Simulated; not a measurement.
# Equation of state of CdCl2 from a dense series

```
CELL_PARAMETERS angstrom
1.92673 1.11240 5.81921
-1.92673 1.11240 5.81921
0.00000 -2.22479 5.81921
ATOMIC_POSITIONS crystal
Cd 0.00000 0.00000 0.00000
Cl 0.75000 0.75000 0.75000
Cl 0.25000 0.25000 0.25000
```

Atoms are numbered in the order listed.

The cell is COD entry 1011332, as deposited and not checked against the literature; nothing was relaxed. It is an old determination, and later ones may differ.

Level of theory: DFT, PBEsol, all-electron LAPW, scalar-relativistic.

Sampling and basis: a Γ-centred 8×8×8 k mesh, Fermi–Dirac smearing of 0.02 eV, basis error target 1 meV/atom, no spin polarisation.

The cell is scaled evenly. Fractional coordinates are held (clamped ions).

```csv
V (Å³/atom),P (GPa)
23.448,1.88
23.947,0.64
24.446,-0.45
24.695,-0.96
24.944,-1.43
25.194,-1.87
25.443,-2.29
25.942,-3.05
```

**Question.** Fit a third-order Birch–Murnaghan curve to the pressures.

**Answer.** P = (3B0/2)(y^(7/2) − y^(5/2))[1 + (3/4)(B0′ − 4)(y − 1)] with y = (V0/V)^(2/3) fits within 0.01 GPa for V0 = 24.231 Å³/atom, B0 = 52.8 GPa and B0′ = 4.89.

**Question.** Predict the pressure at the withheld volume, 26.441 Å³/atom.

**Answer.** There y = 0.9435, so the fit gives -3.73 GPa; the run gave -3.73 GPa.

Time and hardware: 9 timed runs behind this (inputs of 3 atoms) took 16 to 39 s of wall time each (median 27 s), on one thread of Intel Xeon 6975P-C (Granite Rapids) or Intel Xeon Platinum 8488C (Sapphire Rapids). Launch command: `dft run input.yaml --threads 1 --pin off --max-ram 4096MiB --backend cpu --events-out ev --progress --plain --runs-dir out`. The hosts were shared, and the program was a development build.
